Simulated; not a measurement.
# Trial inputs on HfB

All trials start from this input:

```yaml
crystal:
  lattice:
    - [0.0, 2.31, 2.31]
    - [2.31, 0.0, 2.31]
    - [2.31, 2.31, 0.0]
  atoms:
    - { symbol: Hf, position: [0.5, 0.5, 0.5] }
    - { symbol: B, position: [0.0, 0.0, 0.0] }
basis:
  ecutwfc: 420
kpoints:
  mp_grid: { grid: [6, 6, 6] }
hamiltonian:
  xc: pbe
scf:
  occupations: { method: gaussian, width: 0.1 }
output:
  forces: true
  stress: true
  eigenvalues: true
```

Command:

```bash
dft run input.yaml --threads 1 --pin off --max-ram 1331MiB --backend cpu --events-out ev --progress --plain --runs-dir out
```

The run converges in 6 SCF iterations on 16 irreducible k-points: pressure 29.86 GPa, no gap.

These settings were drawn at random to show what each does; none of the numbers is a converged property of the crystal. Each trial's input is given as a difference from the reference's; energies are extrapolated to zero smearing where there is one, and pressure is positive in compression.

**Question.** Trial 1:

```diff
 crystal:
   lattice:
-    - [0.0, 2.31, 2.31]
-    - [2.31, 0.0, 2.31]
-    - [2.31, 2.31, 0.0]
+    - [0.0, 2.4060508102, 2.4060508102]
+    - [2.4060508102, 0.0, 2.4060508102]
+    - [2.4060508102, 2.4060508102, 0.0]
 basis:
+  ecutrho_ratio: 3
 hamiltonian:
-  xc: pbe
+  xc: pw91
+  hubbard: { sites: [{ species: Hf, l: d, u_eff: -3.0 }], projectors: atomic }
 scf:
+  max_iter: 30
+  convergence: { dr2_threshold: "1e-4 eV" }
```

What happens?

**Answer.** The program refuses the input:

```text
Error: YAML parse error: error: line 15 column 7: hamiltonian.xc: unknown variant `pw91`, expected one of `lda`, `lda-pw`, `pw92`, `pbe`, `pbesol`, `rpbe`, `revpbe`, `blyp`, `pbe0`, `revpbe0`, `b3lyp`, `b3lyp5`, `hse06`, `wpbeh`, `hiss`, `lc_wpbe`, `cam_b3lyp`, `hf`, `r2scan` …
```

Next try, with these keys changed back:

```diff
 hamiltonian:
-  xc: pw91
+  xc: pbe
```

The run converges in 6 SCF iterations on 16 irreducible k-points: pressure 5.36 GPa, no gap. It warns that the density cutoff lies under the recommended one; that the SCF threshold is loose for the forces; that the SCF threshold is loose for the stress. Under a U the state reached may not be the lowest.

**Question.** Trial 2:

```diff
-basis:
-  ecutwfc: 420
+basis: {}
 kpoints:
-  mp_grid: { grid: [6, 6, 6] }
+  mp_grid: { grid: [2, 2, 2], shift: [0.5, 0.5, 0.5] }
+  band_path: { path: [[0, 0, 0], [0.5, 0, 0], [0.5, 0.5, 0.5]], npoints: 8 }
 hamiltonian:
+  pseudopotentials: { kind: nc }
 scf:
-  occupations: { method: gaussian, width: 0.1 }
+  occupations: { method: fermi_dirac, width: "100 K" }
+  mixing: { beta: 0.32, ndim: 6, preconditioner: kerker_dos }
+  initial_density: { chi_scale: 0, normalization: atom }
+  max_iter: 100
```

What happens?

**Answer.** The run converges in 39 SCF iterations on 2 irreducible k-points: at 1143 eV, the cutoff that these potentials take when none is typed, pressure 35.61 GPa, no gap. It warns that the mesh lowers the symmetry.

**Question.** Trial 3 (volume scaled):

```diff
 crystal:
   lattice:
-    - [0.0, 2.31, 2.31]
-    - [2.31, 0.0, 2.31]
-    - [2.31, 2.31, 0.0]
+    - [0.0, 2.3478755842, 2.3478755842]
+    - [2.3478755842, 0.0, 2.3478755842]
+    - [2.3478755842, 2.3478755842, 0.0]
 scf:
+  mixing: { algorithm: msr1, beta: 0.62, preconditioner: none }
+  initial_density: { chi_scale: 0, normalization: atom }
+  max_iter: 65
```

What does the program give?

**Answer.** The run converges in 8 SCF iterations on 16 irreducible k-points: energy 90.0 meV per atom below the reference, pressure 17.49 GPa, no gap.

**Question.** Trial 4:

```diff
 basis:
-  ecutwfc: 420
+  ecutwfc: "45 Ry"
 hamiltonian:
-  xc: pbe
+  xc: lda
+  dispersion: none
 scf:
+  mixing: { ndim: 1 }
+  max_iter: 90
```

What happens?

**Answer.** The run converges in 16 SCF iterations on 16 irreducible k-points: pressure 18.20 GPa, no gap.

**Question.** Trial 5:

```diff
 kpoints:
-  mp_grid: { grid: [6, 6, 6] }
+  mp_grid: { grid: [6, 4, 7] }
 scf:
+  n_extra_bands: 5
+  max_iter: 20
```

What happens?

**Answer.** The run converges in 6 SCF iterations on 86 irreducible k-points: energy 5.92 meV per atom above the reference, pressure 29.93 GPa, no gap. It warns that the mesh lowers the symmetry.

**Question.** Trial 6:

```diff
 crystal:
   lattice:
-    - [0.0, 2.31, 2.31]
-    - [2.31, 0.0, 2.31]
-    - [2.31, 2.31, 0.0]
+    - [-0.1972685812, 2.4099278694, 2.3628527914]
+    - [2.2484001702, -0.0462373029, 2.2118215132]
+    - [2.2659846433, 2.2764810644, -0.0638217761]
 kpoints:
-  mp_grid: { grid: [6, 6, 6] }
+  mp_grid: { kspacing: 1.5 }
 hamiltonian:
-  xc: pbe
+  xc: blyp
 scf:
-  occupations: { method: gaussian, width: 0.1 }
+  occupations: { method: fixed }
+  max_iter: 30
+  convergence: { dr2_threshold: "1e-10 eV" }
```

How does this run end?

**Answer.** The program refuses the input:

```text
Error: inconsistent input (scf.occupations.method, magnetization): a σ = 0 step fill (method: fixed, or a smearing width below the step floor) cannot realise an odd electron count (29) without a locked total moment — the per-k integer fill puts the same N_el/2 bands in each spin channel …
```

Next try, with these keys changed back:

```diff
 scf:
-  occupations: { method: fixed }
+  occupations: { method: gaussian, width: 0.1 }
```

The run converges in 9 SCF iterations on 8 irreducible k-points: pressure 20.37 GPa, no gap.

**Question.** Trial 7:

```diff
 hamiltonian:
+  hubbard: { sites: [{ species: Hf, l: d, u_eff: 0.86 }] }
 output:
+  populations: true
```

How does this run end?

**Answer.** The run converges in 7 SCF iterations on 16 irreducible k-points: pressure 31.22 GPa, no gap. It warns that the count of filled bands differs between k-points.

**Question.** Trial 8:

```diff
 basis:
-  ecutwfc: 420
+  ecutwfc: 370
+  precision: f64
 kpoints:
-  mp_grid: { grid: [6, 6, 6] }
+  mp_grid: { kspacing: 0.54 }
 hamiltonian:
-  xc: pbe
+  xc: pbesol
 scf:
-  occupations: { method: gaussian, width: 0.1 }
+  occupations: { method: gaussian, width: 0.19 }
+  lower_state_search: "off"
+  n_extra_bands: 3
+  max_iter: 40
 output:
+  populations: true
```

What does the program give?

**Answer.** The run converges in 6 SCF iterations on 10 irreducible k-points: pressure 24.50 GPa, no gap. It warns that the cutoff lies under the recommended one, 420 eV for these potentials.

**Question.** Trial 9 (volume scaled):

```diff
 crystal:
   lattice:
-    - [0.0, 2.31, 2.31]
-    - [2.31, 0.0, 2.31]
-    - [2.31, 2.31, 0.0]
+    - [0.0, 2.2756105785, 2.2756105785]
+    - [2.2756105785, 0.0, 2.2756105785]
+    - [2.2756105785, 2.2756105785, 0.0]
 basis:
-  ecutwfc: 420
+  ecutwfc: 370
 kpoints:
-  mp_grid: { grid: [6, 6, 6] }
+  mp_grid: { grid: [2, 2, 2] }
 hamiltonian:
-  xc: pbe
+  xc: r2scan
 scf:
+  max_iter: 60
 output:
+  optics: { e_range: [0, 10], sigma: 0.2 }
```

What does the program give?

**Answer.** The run converges in 14 SCF iterations on 3 irreducible k-points: pressure 36.06 GPa, no gap. It warns that the cutoff lies under the recommended one, 500 eV for these potentials; that optics were asked on partly filled bands.

**Question.** Trial 10:

```diff
 basis:
-  ecutwfc: 420
+  ecutwfc: 520
 kpoints:
-  mp_grid: { grid: [6, 6, 6] }
+  mp_grid: { grid: [2, 2, 2] }
 hamiltonian:
-  xc: pbe
+  xc: lda
+  dispersion: d3bj
 scf:
-  occupations: { method: gaussian, width: 0.1 }
+  occupations: { method: fermi_dirac, width: 0.03 }
+  mixing: { preconditioner: local_kerker, q_tf: 1.2 }
+  initial_density: { chi_scale: 0, normalization: atom }
+  max_iter: 20
 output:
+  optics: { e_range: [0, 10], sigma: 0.2 }
```

What does the program give?

**Answer.** The run converges in 13 SCF iterations on 3 irreducible k-points: pressure 6.96 GPa, no gap. It warns that the dispersion damping is borrowed from another functional; that optics were asked on partly filled bands.

Wall-clock times with 2 atoms in the input, where recorded: PBEsol single point, 2.5 s; BLYP single point, 3.6 s; LDA single point, 3.7 s; PBE+U single point (2 runs), 3.1 to 5.3 s each; PBE single point (4 runs), 0.77 to 7.6 s each; LDA+D3(BJ) single point, 13 s; r2SCAN single point, 22 s. They ran on one thread (processor not recorded). The times give a sense of scale, and aren't a controlled comparison. The program was a development build.
